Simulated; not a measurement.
## Smearing, entropy and the zero-width energy in ScTe

Level of theory: DFT PBE, scalar-relativistic, plane waves, PAW.

```
Sc Te
1.0
     4.12200    0.00000    0.00000
    -2.06100    3.56976    0.00000
     0.00000    0.00000    6.73500
Sc Te
2 2
Direct
  0.00000 0.00000 0.00000
  0.00000 0.00000 0.50000
  0.33333 0.66667 0.25000
  0.66667 0.33333 0.75000
```

| Quantity | Value |
| --- | --- |
| plane-wave cutoff | 420 eV |
| Γ-centred k-mesh | 12×12×6 |
| spin treatment | unpolarised |

The same metal under several smearings of width σ, on one mesh. F is the free energy, TS the smearing's entropy term for the cell of 4 atoms, and E = F + TS. Gaussian occupations are ½ erfc[(ε − μ)/σ], and N counts both spins. Spin–orbit coupling is left out, which shifts the bands of heavy elements.

| rule | σ (eV) | F − F(narrowest) (meV/atom) | TS (meV/cell) |
| --- | --- | --- | --- |
| Fermi–Dirac | 0.01 | -0.049 | 1.009 |
| Fermi–Dirac | 0.02 | -0.422 | 4.020 |
| Fermi–Dirac | 0.1 | -12.529 | 98.205 |
| Fermi–Dirac | 0.2 | -48.833 | 383.964 |
| Fermi–Dirac | 0.3 | -107.941 | 837.296 |
| Fermi–Dirac | 0.5 | -285.243 | 2131.667 |
| Gaussian | 0.02 | 0.000 | 0.642 |
| Gaussian | 0.1 | -1.860 | 16.067 |
| Gaussian | 0.2 | -7.674 | 60.518 |

Q: For a density of states N (both spins) that is flat over the smeared range, TS = Nσ²/2 (Gaussian) and (π²/3)Nσ² (Fermi–Dirac). What N does each run give?

A:
| rule | σ (eV) | N (states/eV a cell) |
| --- | --- | --- |
| Fermi–Dirac | 0.01 | 3.07 |
| Fermi–Dirac | 0.02 | 3.06 |
| Fermi–Dirac | 0.1 | 2.99 |
| Fermi–Dirac | 0.2 | 2.92 |
| Fermi–Dirac | 0.3 | 2.83 |
| Fermi–Dirac | 0.5 | 2.59 |
| Gaussian | 0.02 | 3.21 |
| Gaussian | 0.1 | 3.21 |
| Gaussian | 0.2 | 3.03 |

Equal entropy needs σ_Gauss = π√(2/3) σ_FD = 2.57 σ_FD, so a Fermi–Dirac width acts like a Gaussian one 2.57 times as large. At moderate widths N lies between 2.99 and 3.21, nearly constant, so the density of states is smooth near the Fermi level and the mesh resolves it. At the narrowest widths only the few mesh levels within σ of μ count, so N can scatter there.

Q: To second order F = E0 − TS/2 and E = E0 + TS/2. How well does E0 = (E + F)/2 undo the smearing?

A:
```
       rule  σ (eV) F − E0(narrowest) (meV/atom) (E + F)/2 − E0(narrowest) (meV/atom)
Fermi–Dirac    0.01                         -0.13                                  0.00
Fermi–Dirac    0.02                         -0.50                                  0.00
Fermi–Dirac     0.1                        -12.61                                 -0.33
Fermi–Dirac     0.2                        -48.91                                 -0.92
Fermi–Dirac     0.3                       -108.02                                 -3.36
Fermi–Dirac     0.5                       -285.32                                -18.86
   Gaussian    0.02                         -0.08                                  0.00
   Gaussian     0.1                         -1.94                                  0.07
   Gaussian     0.2                         -7.75                                 -0.19
```

At Fermi–Dirac 0.1 eV the free energy is off by -12.61 meV/atom and the mean by -0.33. What remains is of order σ⁴ plus the mesh error of the narrowest run, which is no exact reference. Forces and stress are derivatives of F, not of E0, so they keep the σ² error.

Cost: 8 timed runs behind this (PBE single point; inputs of 4 atoms) took 5 to 6.6 s of wall time each (median 5.5 s), on 2 threads (processor not recorded). The program was a development build.
